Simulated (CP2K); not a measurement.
# TePt (R-3m) in CP2K: notebook, part 2 of 2

CP2K 2026.2. The steps go on from the part before.

## Step 3: Band structure, LDA

Contents of tept_bands.inp:

```
&GLOBAL
  PROJECT tept_bands
  RUN_TYPE ENERGY_FORCE
  PRINT_LEVEL LOW
&END GLOBAL
&FORCE_EVAL
  METHOD QS
  STRESS_TENSOR ANALYTICAL
  &DFT
    BASIS_SET_FILE_NAME BASIS_MOLOPT_UZH
    POTENTIAL_FILE_NAME GTH_POTENTIALS
    &MGRID
      CUTOFF 450
      REL_CUTOFF 60
      NGRIDS 5
    &END MGRID
    &QS
      METHOD GPW
      EPS_DEFAULT 1.0E-9
    &END QS
    &KPOINTS
      SCHEME MONKHORST-PACK 8 8 8
      GAMMA_CENTERED T
      SYMMETRY T
      SYMMETRY_BACKEND SPGLIB
    &END KPOINTS
    &SCF
      SCF_GUESS ATOMIC
      EPS_SCF 1.0E-6
      MAX_SCF 100
      ADDED_MOS 20
      CHOLESKY OFF
      EPS_EIGVAL 1.0E-7
      &DIAGONALIZATION ON
        ALGORITHM STANDARD
      &END DIAGONALIZATION
      &MIXING ON
        METHOD BROYDEN_MIXING
        ALPHA 0.4
        BETA 1.5
        NBUFFER 8
      &END MIXING
      &SMEAR ON
        METHOD FERMI_DIRAC
        ELECTRONIC_TEMPERATURE [K] 1160.452
      &END SMEAR
    &END SCF
    &XC
      &XC_FUNCTIONAL
        &LDA_X
        &END LDA_X
        &LDA_C_PW
        &END LDA_C_PW
      &END XC_FUNCTIONAL
    &END XC
    &PRINT
      &KPOINTS ON
      &END KPOINTS
      &MULLIKEN ON
      &END MULLIKEN
      &MO ON
        ENERGIES T
        OCCUPATION_NUMBERS T
        &EACH
          QS_SCF 0
        &END EACH
        ADD_LAST NUMERIC
      &END MO
      &BAND_STRUCTURE
        FILE_NAME bands.bs
        ADDED_MOS 4
        &KPOINT_SET
          UNITS B_VECTOR
          NPOINTS 6
          SPECIAL_POINT GAMMA 0.00000000 0.00000000 0.00000000
          SPECIAL_POINT L 0.50000000 0.00000000 0.00000000
          SPECIAL_POINT B1 0.50000000 0.18633291 -0.18633291
        &END KPOINT_SET
        &KPOINT_SET
          UNITS B_VECTOR
          NPOINTS 6
          SPECIAL_POINT B 0.81366709 0.50000000 0.18633291
          SPECIAL_POINT Z 0.50000000 0.50000000 0.50000000
          SPECIAL_POINT GAMMA 0.00000000 0.00000000 0.00000000
          SPECIAL_POINT X 0.34316645 0.00000000 -0.34316645
        &END KPOINT_SET
        &KPOINT_SET
          UNITS B_VECTOR
          NPOINTS 6
          SPECIAL_POINT Q 0.65683355 0.34316645 0.00000000
          SPECIAL_POINT F 0.50000000 0.50000000 0.00000000
          SPECIAL_POINT P1 0.65683355 0.65683355 0.18633291
          SPECIAL_POINT Z 0.50000000 0.50000000 0.50000000
        &END KPOINT_SET
        &KPOINT_SET
          UNITS B_VECTOR
          NPOINTS 6
          SPECIAL_POINT L 0.50000000 0.00000000 0.00000000
          SPECIAL_POINT P 0.81366709 0.34316645 0.34316645
        &END KPOINT_SET
      &END BAND_STRUCTURE
    &END PRINT
  &END DFT
  &SUBSYS
    &CELL
      A 7.0430703122 0.0000000000 0.0000000000
      B 5.9280440130 3.8030426769 0.0000000000
      C 5.9280440130 1.7380622672 3.3826429250
      PERIODIC XYZ
    &END CELL
    &COORD
      SCALED
      Pt  0.1296666667 0.1296666667 0.1296666667
      Pt  0.8703333333 0.8703333333 0.8703333333
      Te  0.4020000000 0.4020000000 0.4020000000
      Te  0.5980000000 0.5980000000 0.5980000000
    &END COORD
    &KIND Pt
      BASIS_SET TZVP-MOLOPT-PBE-GTH-q18
      POTENTIAL GTH-PADE-q18
    &END KIND
    &KIND Te
      BASIS_SET TZVP-MOLOPT-PBE-GTH-q6
      POTENTIAL GTH-PADE-q6
    &END KIND
    &PRINT
      &ATOMIC_COORDINATES ON
      &END ATOMIC_COORDINATES
      &CELL ON
      &END CELL
    &END PRINT
  &END SUBSYS
  &PRINT
    &FORCES ON
    &END FORCES
    &STRESS_TENSOR ON
    &END STRESS_TENSOR
  &END PRINT
&END FORCE_EVAL
```

Potentials or basis: GTH_POTENTIALS Pt GTH-PADE-q18, Te GTH-PADE-q6; TZVP-MOLOPT-PBE-GTH basis.

Run with:

```sh
$ OMP_NUM_THREADS=1 mpirun -n 3 cp2k.psmp -i tept_bands.inp -o tept_bands.out
```

tept_bands.out:

```text

 CP2K| version string:                                       CP2K version 2026.2
 CP2K| Input file name                                            tept_bands.inp

 GLOBAL| Force Environment number                                              1
 GLOBAL| Basis set file name                                    BASIS_MOLOPT_UZH
 GLOBAL| Potential file name                                      GTH_POTENTIALS
 GLOBAL| MM Potential file name                                     MM_POTENTIAL
 GLOBAL| Coordinate file name                                      __STD_INPUT__
 GLOBAL| Method name                                                        CP2K
 GLOBAL| Project name                                                 tept_bands
 GLOBAL| Run type                                                   ENERGY_FORCE
 GLOBAL| FFT library                                                       FFTW3
 GLOBAL| Diagonalization library                                       ScaLAPACK
 GLOBAL| Cholesky decomposition library                                ScaLAPACK
 GLOBAL| DGEMM library                                                      BLAS
 GLOBAL| Direct generalized diagonalization requested                          F
 GLOBAL| Matrix multiplication library                                 ScaLAPACK
 GLOBAL| Global print level                                                  LOW
 GLOBAL| Total number of message passing processes                             3
 GLOBAL| Number of threads for this process                                    1
 GLOBAL| CPU model name                                                  UNKNOWN

 CELL| Volume [angstrom^3]:                                            90.604419
 CELL| Vector a [angstrom]:       7.043     0.000     0.000   |a| =     7.043070
 CELL| Vector b [angstrom]:       5.928     3.803     0.000   |b| =     7.043070
 CELL| Vector c [angstrom]:       5.928     1.738     3.383   |c| =     7.043070
 CELL| Angle (b,c), alpha [degree]:                                    32.681558
 CELL| Angle (a,c), beta  [degree]:                                    32.681558
 CELL| Angle (a,b), gamma [degree]:                                    32.681558
 CELL| Numerically orthorhombic:                                              NO
 CELL| Periodicity                                                           XYZ

 CELL_REF| Volume [angstrom^3]:                                        90.604419
 CELL_REF| Vector a [angstrom     7.043     0.000     0.000   |a| =     7.043070
 CELL_REF| Vector b [angstrom     5.928     3.803     0.000   |b| =     7.043070
 CELL_REF| Vector c [angstrom     5.928     1.738     3.383   |c| =     7.043070
 CELL_REF| Angle (b,c), alpha [degree]:                                32.681558
 CELL_REF| Angle (a,c), beta  [degree]:                                32.681558
 CELL_REF| Angle (a,b), gamma [degree]:                                32.681558
 CELL_REF| Numerically orthorhombic:                                          NO
 CELL_REF| Periodicity                                                       XYZ

[... 9 lines left out ...]

  Total number of            - Atomic kinds:                                   2
                             - Atoms:                                          4
                             - Shell sets:                                     4
                             - Shells:                                        36
                             - Primitive Cartesian functions:                 20
                             - Cartesian basis functions:                    118
                             - Spherical basis functions:                    104

  Maximum angular momentum of- Orbital basis functions:                        3
                             - Local part of the GTH pseudopotential:          2
                             - Non-local part of the GTH pseudopotential:      4

 MODULE QUICKSTEP: ATOMIC COORDINATES IN ANGSTROM

   Atom Kind Element         X             Y             Z       Z(eff)     Mass
      1    1 Pt   78      2.450591      0.718497      0.438616  18.0000 195.0840
      2    1 Pt   78     16.448567      4.822608      2.944027  18.0000 195.0840
[... 109 lines left out ...]
    14 Broy./Diag. 0.40E+00     0.00000147      -258.3600339267 -2.23E-05
    15 Broy./Diag. 0.40E+00     0.00000103      -258.3600152976  1.86E-05
    16 Broy./Diag. 0.40E+00     0.00000038      -258.3600103969  4.90E-06

  *** SCF run converged in    16 steps ***

  Electronic density on regular grids:        -48.0000000114       -0.0000000114
  Core density on regular grids:               47.9999999496       -0.0000000504
  Total charge density on r-space grids:       -0.0000000619
  Total charge density g-space grids:          -0.0000000619

  Overlap energy of the core charge distribution:               0.00000001699207
  Self energy of the core charge distribution:               -400.91802406541433
  Core Hamiltonian energy:                                     91.01124291794096
  Hartree energy:                                              78.48620779164051
  Exchange-correlation energy:                                -26.93710413713612
  Electronic entropic energy:                                  -0.00233292117996
  Fermi energy:                                                 0.31918473947857

  Total energy:                                              -258.36001039686880
  Total energy (extrapolated to T->0):                       -258.35884393627884

 MO| EIGENVALUES AND OCCUPATION NUMBERS FOR K POINT 1
 MO|
 MO|  Index      Eigenvalue [a.u.]        Eigenvalue [eV]             Occupation
 MO|      1              -3.267422             -88.911082               2.000000
 MO|      2              -3.266859             -88.895741               2.000000
 MO|      3              -1.596185             -43.434415               2.000000
 MO|      4              -1.596185             -43.434414               2.000000
 MO|      5              -1.588549             -43.226608               2.000000
 MO|      6              -1.588549             -43.226607               2.000000
[... 686 lines left out ...]
 MO|     43               0.988904              26.909441               0.000000
 MO|     44               1.053269              28.660901               0.000000
 MO| Sum:                                                              48.055425
 MO| E(Fermi):            0.319185 a.u.          8.685458 eV

 [... the levels of further k-points ...]

 !-----------------------------------------------------------------------------!
                     Mulliken Population Analysis

 #  Atom  Element  Kind  Atomic population                           Net charge
       1     Pt       1         18.826229                             -0.826229
       2     Pt       1         18.826228                             -0.826228
       3     Te       2          5.173772                              0.826228
       4     Te       2          5.173772                              0.826228
 # Total charge                             48.000000                  0.000000

 !-----------------------------------------------------------------------------!

 KPOINTS| Band Structure Calculation
 KPOINTS| Number of k-point sets                                               4
 KPOINTS| Number of added MOs/bands                                            4
 KPOINTS| Number of k-points in set    1                                      13
 KPOINTS| In units of b-vector [2pi/Bohr]
 KPOINTS| Special point     1       GAMMA     0.000000     0.000000     0.000000
 KPOINTS| Special point     2           L     0.500000     0.000000     0.000000
 KPOINTS| Special point     3          B1     0.500000     0.186333    -0.186333
 KPOINTS| Number of k-points in set    2                                      19
 KPOINTS| In units of b-vector [2pi/Bohr]
 KPOINTS| Special point     1           B     0.813667     0.500000     0.186333
 KPOINTS| Special point     2           Z     0.500000     0.500000     0.500000
 KPOINTS| Special point     3       GAMMA     0.000000     0.000000     0.000000
 KPOINTS| Special point     4           X     0.343166     0.000000    -0.343166
 KPOINTS| Number of k-points in set    3                                      19
 KPOINTS| In units of b-vector [2pi/Bohr]
 KPOINTS| Special point     1           Q     0.656834     0.343166     0.000000
 KPOINTS| Special point     2           F     0.500000     0.500000     0.000000
 KPOINTS| Special point     3          P1     0.656834     0.656834     0.186333
 KPOINTS| Special point     4           Z     0.500000     0.500000     0.500000
 KPOINTS| Number of k-points in set    4                                       7
 KPOINTS| In units of b-vector [2pi/Bohr]
 KPOINTS| Special point     1           L     0.500000     0.000000     0.000000
 KPOINTS| Special point     2           P     0.813667     0.343166     0.343166

 ENERGY| Total FORCE_EVAL ( QS ) energy [hartree]           -258.360007925349919

 FORCES| Atomic forces [hartree/bohr]
 FORCES|   Atom     x               y               z               |f|
 FORCES|      1  2.01656975E-02  5.91257654E-03  3.60942990E-03   2.13223334E-02
 FORCES|      2 -2.01656906E-02 -5.91257339E-03 -3.60943049E-03   2.13223261E-02
 FORCES|      3 -5.36002735E-03 -1.57108932E-03 -9.59990731E-04   5.66743302E-03
 FORCES|      4  5.36002040E-03  1.57108618E-03  9.59991323E-04   5.66742568E-03
 FORCES| Sum    -8.37435676E-12  2.27591557E-12  1.32575895E-12
 FORCES| Total atomic force                                       8.77879716E-12

 STRESS| Analytical stress tensor [bar]
 STRESS|                        x                   y                   z
 STRESS|      x       -4.89129845117E+04   5.72940775203E+03   3.49486252947E+03
 STRESS|      y        5.72940775203E+03  -6.67641460655E+04   1.02531551397E+03
 STRESS|      z        3.49486252947E+03   1.02531551397E+03  -6.78158610338E+04
 STRESS| 1/3 Trace                                            -6.11643305370E+04
 STRESS| Determinant                                          -2.18327682951E+14

 STRESS| Eigenvectors and eigenvalues of the analytical stress tensor [bar]
 STRESS|                        1                   2                   3
 STRESS| Eigenvalues  -6.84448000340E+04  -6.84413141973E+04  -4.66068773796E+04
 STRESS|      x          -0.275002123515     -0.173146319086      0.945724158647
 STRESS|      y           0.960691278202     -0.010580411843      0.277417236077
 STRESS|      z          -0.038027622189      0.984839279818      0.169249794323
```

Results:

```yaml
Free_energy: -7030.3333 eV
Pressure: -6.1 GPa
Largest_force: 1.096 eV/Å
Band_gap_on_the_k_mesh: none (metal or under the smearing width)
Mulliken_charges: Pt -0.83; Te +0.83 e
```

Forces on the atoms (eV/Å):
```
Pt   1.037  0.304  0.186
Pt  -1.037 -0.304 -0.186
Te  -0.276 -0.081 -0.049
Te   0.276  0.081  0.049
```

Levels at the corners of the path, in eV from the Fermi level:
```csv
point,band 21,band 22,band 23,band 24,band 25,band 26,band 27,band 28
Γ,-1.67,0.66,0.66,0.84,1.17,2.93,2.93,4.97
L,-2.41,-1.89,-1.77,-1.11,0.31,1.45,2.05,3.82
B1,-2.28,-1.94,-1.23,-1.21,-0.36,1.22,3.46,3.50
B,-2.28,-1.94,-1.23,-1.21,-0.36,1.22,3.46,3.50
Z,-1.65,-1.57,1.18,1.18,2.02,2.02,3.49,4.64
Γ,-1.67,0.66,0.66,0.84,1.17,2.93,2.93,4.97
X,-2.22,-1.95,-1.45,-0.79,-0.69,1.27,3.16,4.15
Q,-2.22,-1.95,-1.45,-0.79,-0.69,1.27,3.16,4.15
F,-2.41,-1.77,-1.75,-1.29,-1.15,2.61,3.89,4.99
P1,-2.27,-1.74,-1.60,-1.46,-0.83,2.34,2.91,4.87
Z,-1.65,-1.57,1.18,1.18,2.02,2.02,3.49,4.64
L,-2.41,-1.89,-1.77,-1.11,0.31,1.45,2.05,3.82
P,-2.27,-1.74,-1.60,-1.46,-0.83,2.34,2.91,4.87
```

Caveat: Mulliken charges move with the basis; spin-orbit coupling is left out, which moves the levels of the heavy elements; the basis of atomic orbitals isn't converged, which shifts pressures, moduli and gaps; forces of over 1 eV/Å show positions far from the minimum, so gaps and moduli don't describe the material at rest.
